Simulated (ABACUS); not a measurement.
TePb:

```
CELL_PARAMETERS angstrom
4.00229 0.00000 0.00000
0.00000 4.00229 0.00000
0.00000 0.00000 4.00229
ATOMIC_POSITIONS crystal
Pb 0.00000 0.00000 0.00000
Te 0.50000 0.50000 0.50000
```

Measurements of this composition are mostly on another form, of space group No. 225.

- Program: ABACUS 3.10.1
- Task: relaxation of cell and atoms
- Functional: PBE
- Potentials or basis: unnamed-code NC PBE
- Cutoff: 1361 eV
- Density cutoff: 5442 eV
- Basis: DZP LCAO (the cutoffs set its grid)
- k mesh: 6 × 6 × 6
- Occupations: fermi-dirac, width 0.05 eV
- Spin: no spin polarisation

At the start: pressure 1.1 GPa; volume 32.05 Å³/atom.

Problem. How do energy, volume and symmetry change on relaxing?

Solution. Over 11 steps the energy falls by 350.3 meV/atom and the volume is 52.39 Å³/atom (+63.4 %); space group Pm-3m (No. 221, to 0.05 Å).

The path:
```
step  energy change (eV)  largest force (eV/Å)  pressure (GPa)  volume (Å³)
   1              0.0000                0.0000            1.08        64.11
   2             -0.0164                0.0000            1.43        66.22
   3             -0.1079                0.0000            3.04        72.83
   4             -0.4682                0.0000            3.99        87.33
   5             -0.5070                0.0000           -3.34       121.86
   6             -0.5741                0.0000           -2.81       118.36
   7             -0.6865                0.0000           -1.02       109.15
   8             -0.5772                0.0000            3.11        92.19
   9             -0.7005                0.0000            0.14       104.21
  10             -0.7006                0.0000            0.09       104.41
  11             -0.7007                0.0000            0.00       104.78
```

Final structure:
```cif
data_structure
_symmetry_space_group_name_H-M 'P 1'
_symmetry_Int_Tables_number 1
_cell_length_a 4.7144
_cell_length_b 4.7144
_cell_length_c 4.7144
_cell_angle_alpha 90.000
_cell_angle_beta 90.000
_cell_angle_gamma 90.000
_cell_volume 104.78
loop_
_atom_site_label
_atom_site_type_symbol
_atom_site_fract_x
_atom_site_fract_y
_atom_site_fract_z
_atom_site_occupancy
Pb1 Pb 0.00000 0.00000 0.00000 1
Te1 Te 0.50000 0.50000 0.50000 1
```

Caveat: the atomic orbitals were generated for these runs and aren't a published set; the volume moved by over 15 %; the basis of atomic orbitals isn't converged, which shifts pressures, moduli and gaps.

Cost: the PBE cell relaxation behind this (2 atoms in its input) needed 16 s on 4 MPI ranks of AMD EPYC 9R45 (Zen 5). The command was `OMP_NUM_THREADS=1 mpirun -np 4 abacus > log`. The host was shared with other jobs, which can slow a run.
